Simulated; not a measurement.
The system is LaSb.

```
CELL_PARAMETERS angstrom
0.00000 3.24500 3.24500
3.24500 0.00000 3.24500
3.24500 3.24500 0.00000
ATOMIC_POSITIONS crystal
La 0.00000 0.00000 0.00000
Sb 0.50000 0.50000 0.50000
```

| Quantity | Value |
| --- | --- |
| Program | unnamed code |
| Task | relaxation of cell and atoms |
| Functional | PBEsol |
| Dispersion | D3(BJ) |
| Potentials or basis | all-electron LAPW, scalar-relativistic |
| Basis error allowed | 0.001 eV/atom |
| k mesh | 7 × 7 × 7 |
| Occupations | fermi-dirac, width 0.05 eV |
| Spin | no spin polarisation |

At the start: volume 34.17 Å³/atom.

Q: How do energy, volume and symmetry change on relaxing?

A: Over 5 steps the energy falls by 20.0 meV/atom and the volume is 32.27 Å³/atom (-5.6 %); space group Fm-3m (No. 225, to 0.05 Å).

The path:
```tsv
step	energy change (eV)	largest force (eV/Å)	volume (Å³)
1	0.0000	0.0000	68.34
2	-0.0192	0.0000	61.98
3	-0.0398	0.0000	64.74
4	-0.0400	0.0000	64.54
5	-0.0400	0.0000	64.54
```

Final structure:
```
La Sb
1.0
     0.00000    3.18365    3.18365
     3.18365    0.00000    3.18365
     3.18365    3.18365    0.00000
La Sb
1 1
Direct
  0.00000 0.00000 0.00000
  0.50000 0.50000 0.50000
```

Timing: the PBEsol+D3(BJ) cell relaxation behind this (2 atoms in its input) needed 4.4 s of wall time on 2 threads of AMD EPYC 9R45 (Zen 5), with a peak memory of 0.34 GiB. Launch command: `dft run input.yaml --threads 2 --pin off --max-ram 6144MiB --backend cpu --events-out ev --progress --plain --runs-dir out`. The host was shared, and the program was a development build.
